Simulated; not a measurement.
Crystal: ScCd.

```
Cd Sc
1.0
     3.52626    0.00000    0.00000
     0.00000    3.52626    0.00000
     0.00000    0.00000    3.52626
Cd Sc
1 1
Direct
  0.00000 0.00000 0.00000
  0.50000 0.50000 0.50000
```

The cell comes from a database or a generator and needn't be the stable form of this composition.

* Program: an electronic-structure code
* Task: single point
* Functional: PBE
* Potentials or basis: built-in PAW
* Cutoff: 420 eV (not typed: the program's choice for these potentials)
* k mesh: 8 × 8 × 8
* Occupations: fermi-dirac, width 0.05 eV
* Spin: no spin polarisation

On this cell: pressure 1.0 GPa; largest force zero by symmetry; band gap on the k mesh none (metal or under the smearing width).

The same run follows on a disturbed copy (atoms moved at random, drawn with an rms of 0.05 Å):

```
CELL_PARAMETERS angstrom
3.52626 0.00000 0.00000
0.00000 3.52626 0.00000
0.00000 0.00000 3.52626
ATOMIC_POSITIONS crystal
Cd 0.00858 0.00888 0.00529
Sc 0.50204 0.51411 0.50835
```

What does the disturbed cell give?

The energy (extrapolated to zero smearing) moves by +0.9 meV/atom; pressure 1.0 GPa; largest force 0.110 eV/Å; band gap on the k mesh none (metal or under the smearing width).

Forces in eV/Å, atoms in the order of the input:
```
Cd  -0.081  0.064  0.038
Sc   0.081 -0.064 -0.038
```

Cost: of two timed runs behind this (PBE single point; inputs of 2 atoms), the shorter took 0.91 s of wall time and the longer 5.9 s, on 2 threads of Arm Neoverse V2. Launch command: `dft run input.yaml --threads 2 --pin off --max-ram 5120MiB --backend cpu --events-out ev --progress --plain --runs-dir out`. The hosts were shared, so the times are rough. The program was a development build.
